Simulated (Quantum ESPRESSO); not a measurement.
HgSe:

```
Hg Se
1.0
     0.00000    2.90461    2.90461
     2.90461    0.00000    2.90461
     2.90461    2.90461    0.00000
Hg Se
1 1
Direct
  0.00000 0.00000 0.00000
  0.50000 0.50000 0.50000
```

Measurements of this composition are mostly on another form, of space group No. 216.

| Property | Result |
| --- | --- |
| Program | Quantum ESPRESSO 7.5 |
| Task | phonon dispersion |
| Functional | PBEsol |
| Potentials or basis | GBRV 1.5 PBEsol |
| Cutoff | 612 eV |
| Density cutoff | 4898 eV |
| k mesh | 8 × 8 × 8 |
| Occupations | gaussian, width 0.272 eV |
| Spin | no spin polarisation |
| Mixing beta | 0.5 |
| Most SCF iterations | 120 |
| SCF threshold | 4e-10 Ry |
| q mesh | 2 × 2 × 2 |

The cell and the atoms were relaxed first, to 22.85 Å³/atom (a = 4.013 Å, b = 4.013 Å, c = 4.013 Å, α = 60.00°, β = 60.00°, γ = 60.00°), and the response was taken there.

Question: Is this structure dynamically stable at this level, and how far does the spectrum reach?

Answer: No: the interpolated spectrum has imaginary modes, down to 35i cm⁻¹ near L. The highest frequency is 163 cm⁻¹.

Phonon frequencies at the corners of the path (cm⁻¹, interpolated; i marks imaginary ones):
| point | frequencies |
| --- | --- |
| Γ | 0 0 0 104 104 104 |
| X | 37 37 53 133 133 163 |
| W | 51 51 68 109 139 139 |
| K | 41 54 65 108 134 145 |
| L | 35i 35i 69 69 100 140 |
| U | 41 54 65 108 134 145 |

Phonon states per cell in windows of 10 cm⁻¹ (negative: imaginary):
```csv
from (cm⁻¹),total,Hg,Se
-40,0.00,0.00,0.00
-30,0.01,0.00,0.01
-20,0.02,0.00,0.02
-10,0.03,0.01,0.03
0,0.08,0.03,0.05
10,0.23,0.11,0.11
20,0.26,0.13,0.14
30,0.44,0.26,0.18
40,0.59,0.39,0.20
50,0.48,0.38,0.10
60,0.68,0.59,0.09
70,0.28,0.22,0.05
80,0.38,0.25,0.12
90,0.44,0.23,0.22
100,0.47,0.17,0.29
110,0.37,0.09,0.27
120,0.40,0.06,0.34
130,0.49,0.04,0.45
140,0.29,0.02,0.27
150,0.06,0.01,0.06
160,0.00,0.00,0.00
```

A q mesh this small can miss soft modes between its points.

Caveat: some modes are imaginary; the q mesh is small, so phonon branches between its points and thermal values are rough.

Timing: the Quantum ESPRESSO run behind this took 15 min (wall time) on one thread of Intel Xeon Platinum 8488C (Sapphire Rapids). The host was shared with other jobs.
